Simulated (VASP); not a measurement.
SiMo, 2 atoms in the cell. The structure is hexagonal, space group P-6m2 (No. 187). The conventional cell has a = 3.134 Å, b = 3.134 Å, c = 3.523 Å, α = 90.00°, β = 90.00°, γ = 120.00°. Si (site symmetry -6m2) is surrounded by 6 Mo at 2.53 Å. Around Mo (site symmetry -6m2) lie 6 Si at 2.53 Å. The cell comes from a database or a generator and needn't be the stable form of this composition.

* Program: VASP 6.6.1
* Task: single point
* Functional: PBEsol
* Potentials or basis: VASP PAW PBE potentials, release 64 (Si, Mo_sv)
* Cutoff: 520 eV
* k mesh: 6 × 6 × 6
* Occupations: gaussian, width 0.1 eV
* Spin: no spin polarisation
* Dipole correction: no
* Further INCAR settings: ALGO = Fast; EDIFF = 1e-06; NBANDS = 16

Potentials or basis: VASP PAW PBE potentials, release 64 (Si, Mo_sv).

Run with:

```bash
$ cat potpaw_PBE.64/Si/POTCAR potpaw_PBE.64/Mo_sv/POTCAR > POTCAR
$ mpirun -np 1 vasp_std > vasp.out
```

Hardware: 1 thread of Intel(R) Xeon(R) Platinum 8259CL CPU @ 2.50GHz (Skylake/Cascade Lake), on a shared host.

How long does it take, and how much memory?

Run time: 13 s on 1 thread of Intel(R) Xeon(R) Platinum 8259CL CPU @ 2.50GHz (Skylake/Cascade Lake), with other jobs on the host, peak memory 0.14 GiB. Counts: scf iterations 14, k points 28.
